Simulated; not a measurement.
# CoO: equation of state with LDA

CoO:

```xyz
2
Lattice="0.0000 2.1315 2.1315 2.1315 0.0000 2.1315 2.1315 2.1315 0.0000" Properties=species:S:1:pos:R:3 pbc="T T T"
Co    0.0000    0.0000    0.0000
O     2.1315    2.1315    2.1315
```

```yaml
Program: an electronic-structure code
Task: equation of state
Functional: LDA
Potentials_or_basis: all-electron LAPW, scalar-relativistic
Basis_error_allowed: 0.001 eV/atom
k_mesh: 11 × 11 × 11
Occupations: fermi-dirac, width 0.05 eV
Spin: collinear spin, ferromagnetic start
Starting_moments: "[2.0, 0.0] μB"
```

The equilibrium volume is 8.44 Å³/atom (rough: see the caveat). The bulk modulus is 155 GPa (rough).

Energy against volume, from the lowest point:
```
volume (Å³/atom)  energy (meV/atom)
           9.103               0.00
           9.297              15.34
           9.490              33.82
           9.684              55.63
           9.878              80.40
          10.071             107.92
          10.265             138.01
```

All runs of the series together: 92 s on 2 threads of Arm Neoverse V1, with other jobs on the host.

Caveat: the fit is doubtful: noisy points or a state that changes with volume; the minimum lies near or beyond the end of the volumes run.
